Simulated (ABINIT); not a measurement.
The system is NbRu.

```xyz
2
Lattice="2.3289 -1.6371 0.0000 2.3289 1.6371 0.0000 -0.0145 0.0000 4.2371" Properties=species:S:1:pos:R:3 pbc="T T T"
Ru    2.3217    0.0000    2.1185
Nb    0.0000    0.0000    0.0000
```

The cell comes from a database or a generator and needn't be the stable form of this composition.

Base run:

| Quantity | Value |
| --- | --- |
| Program | ABINIT 10.8.3 (patched build) |
| Functional | WC |
| Potentials or basis | JTH PAW PBE v2.0 |
| Cutoff | 517 eV |
| k mesh | 10 × 10 × 6 |
| Occupations | fermi-dirac, width 0.05 eV |
| Spin | no spin polarisation |

Its results: band gap on the k mesh none (metal or under the smearing width); pressure -8.8 GPa.

After a change of settings the same cell gave: band gap on the k mesh none (metal or under the smearing width); pressure 6.7 GPa. Which change was it?
A. functional from WC to PBEsol
B. functional from WC to revPBE
C. functional from WC to BLYP
D. functional from WC to r2SCAN

C.

BLYP binds less tightly than WC, so the same cell stands under more pressure.

Caveats: the PAW data sets were made with another functional, which shifts forces and pressure a little.

Runs at the PBE level aren't shown here.

Timing: 10 timed runs behind this (inputs of 2 atoms) needed 79 s to 4.9 min of wall time each (median 82 s), on one thread of Arm Neoverse V2. Of these: revPBE single point, 79 s; BLYP single point, 81 s; PBEsol single point, 84 s; SCAN single point, 4.9 min. Each time covers all that its run computed. The hosts were shared, so the times are rough.
